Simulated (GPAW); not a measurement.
# TiSi in GPAW: the effect of Hubbard term

TiSi:

```
Ti Si
1.0
     3.79895    0.00000    0.00000
     0.00000    1.80670    2.13948
     0.00000   -1.80670    2.13948
Ti Si
1 1
Cartesian
  0.0000 0.0000 0.1919
  1.8995 0.0000 2.3819
```

The cell comes from a database or a generator and needn't be the stable form of this composition.

Alike in all runs:

- Program: GPAW 26.7.0
- Task: single point
- Functional: PBEsol
- Potentials or basis: PAW data sets generated in the run's folder for this functional
- Cutoff: 600 eV
- Basis: pw
- k mesh: 7 × 10 × 10
- Occupations: fermi-dirac, width 0.05 eV
- Spin: no spin polarisation
- Maxiter: 150

```csv
Hubbard term,pressure (GPa),largest force (eV/Å)
none,-4.3,0.04
Ti d U = 2 eV,?,?
Ti d U = 3 eV,-0.5,0.05
Ti d U = 4 eV,1.1,0.05
Ti d U = 5 eV,3.0,0.06
Ti d U = 6 eV,5.4,0.07
Ti d U = 8 eV,12.2,0.09
```

What does the run with Hubbard term Ti d U = 2 eV give?

Pressure -1.9 GPa; largest force 0.05 eV/Å.

Worked out: A parabola through the other rows of the pressure, of slope 1.29 GPa per eV there, gives -2.3 GPa, against the run's -1.9. A parabola through the other rows of the largest force, of slope 0.00323 eV/Å per eV there, gives 0.04 eV/Å, against the run's 0.05.

Caveats: U without spin polarisation on a metal has little footing (some runs); the U is typed as a test and isn't derived for this compound (some runs).

Runs at the PBE level aren't shown here.

Wall-clock times with 2 atoms in the input: PBEsol single point, 40 s; PBEsol+U single point (6 runs), 39 to 58 s each. They ran on one thread of Arm Neoverse V1. The times give a sense of scale, and aren't a controlled comparison. The hosts were shared with other jobs.
